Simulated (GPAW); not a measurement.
Runs of GPAW 26.7.0 on Sn2Pt. Symmetry: Fm-3m, No. 225, cubic system. The conventional cell has a = 6.425 Å, b = 6.425 Å, c = 6.425 Å, α = 90.00°, β = 90.00°, γ = 90.00°. Pt (site symmetry m-3m) has 8 Sn at 2.78 Å as nearest neighbours. Sn (site symmetry -43m) is surrounded by 4 Pt at 2.78 Å. 

```csv
task,level,potentials or basis,cell,k mesh,cutoff (eV),maxiter,band path,band points,optimizer,fmax,mesh quality,gap on the mesh (eV),pressure (GPa),relaxed volume (Å³/atom)
band structure,PBEsol,"PAW data sets generated in the run's folder for this functional, pw",as given,7 × 7 × 7,600,150,"GXWKGLUWLK,UX",100,-,-,not flagged,-,1.3,-
relaxation of cell and atoms,PBEsol+D3,"PAW data sets generated in the run's folder for this functional, pw",relaxed,7 × 7 × 7,600,150,-,-,BFGS,0.02 eV/Å,not flagged,none,0.0,(b)
single point,r2SCAN,"GPAW PAW data sets (gpaw-data 1.2.1), other valence, pw",as given,6 × 6 × 6,450,120,-,-,-,-,not flagged,none,0.8,-
single point,LDA,"the program's PAW data sets (release 1.2.1) made for this functional, pw",as given,7 × 7 × 7,600,150,-,-,-,-,not flagged,none,-1.4,-
relaxation of cell and atoms,PBEsol+D3(BJ)+ATM,"PAW data sets generated in the run's folder for this functional, pw",relaxed,7 × 7 × 7,600,150,-,-,BFGS,0.02 eV/Å,not flagged,none,0.0,(a)
single point,PBE0-1/3,"GPAW PAW data sets (gpaw-data 1.2.1), pw",as given,3 × 3 × 3,450,60,-,-,-,-,coarse,none,-,-
relaxation of cell and atoms,PBEsol,"PAW data sets generated in the run's folder for this functional, pw",relaxed,7 × 7 × 7,600,150,-,-,BFGS,0.02 eV/Å,not flagged,none,0.0,22.36
```

Alike in all rows: no spin polarisation; smearing fermi-dirac 0.05 eV.

**Question.** Fill in the values left out.

**Answer.** (a) 21.76; (b) 21.87.

Caveats: some runs use coarse meshes; the real-space grid changes only in steps as the cell moves (some runs); pairwise dispersion overbinds metals, which lowers pressure and volume (some runs); the PAW data sets were made with another functional, which shifts forces and pressure a little (some runs); the cutoff is short for stress and forces, so pressures can be off by a GPa or more (some runs); exact exchange converges slowly with the k mesh, and this mesh is small (some runs).

A k mesh can miss the band edges, and the runs leave out spin-orbit coupling on Pt, Sn.

A gap of «none» marks a metal or a gap under the smearing width.

Not every run made on this cell is shown here.

Time and hardware: 7 timed runs behind this (inputs of 3 atoms) took 20 s to 22 min of wall time each (median 1.8 min), on 1 to 4 threads or MPI ranks of various AMD EPYC, Arm Neoverse and Intel Xeon processors. For example: LDA single point, 20 s on one thread; r2SCAN single point, 33 s on one thread; PBEsol+D3 cell relaxation, 1.7 min on one thread; PBEsol cell relaxation, 1.8 min on one thread; PBEsol band structure, 2.5 min on one thread; PBE0-1/3 single point, 22 min on 4 MPI ranks. Each time covers all that its run computed. The hosts were shared with other jobs.
